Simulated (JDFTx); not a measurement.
Crystal: Pa.

```
CELL_PARAMETERS angstrom
-1.96250 1.96250 1.61900
1.96250 -1.96250 1.61900
1.96250 1.96250 -1.61900
ATOMIC_POSITIONS crystal
Pa 0.00000 0.00000 0.00000
```

```yaml
Program: JDFTx 1.7.0 (patched build)
Task: single point
Functional: PBE
Potentials_or_basis: unnamed-code-NC-SR-PBE
Cutoff: 1143 eV
Density_cutoff: 4572 eV
k_mesh: 11 × 11 × 11
Occupations: fermi-dirac, width 0.05 eV
Spin: no spin polarisation
```

On this cell: pressure -0.8 GPa; band gap on the k mesh none (metal or under the smearing width).

The same run follows on a disturbed copy (cell strained at random at fixed volume):

```
Pa
1.0
    -1.94881    1.89700    1.57386
     1.97805   -1.98037    1.71036
     1.94550    1.97706   -1.67492
Pa
1
Direct
  0.97013 0.96499 0.96842
```

**Question.** What does the disturbed cell give?

**Answer.** The energy (extrapolated to zero smearing) moves by +24.0 meV/atom; pressure -0.5 GPa; band gap on the k mesh none (metal or under the smearing width).

Stress tensor (GPa, compression positive):
```
 1.90 -0.13 -1.35
-0.13  0.88  3.29
-1.35  3.29 -4.33
```

Caveats: spin-orbit coupling is left out, which moves the levels of the heavy elements.

Time and hardware: of two timed runs behind this (PBE single point), the shorter needed 5.1 min of wall time and the longer 28 min, on one thread of Arm Neoverse V2. Launch command: `jdftx -c 1 -i Pa.in -o Pa.out`. The hosts were shared, so the times are rough.
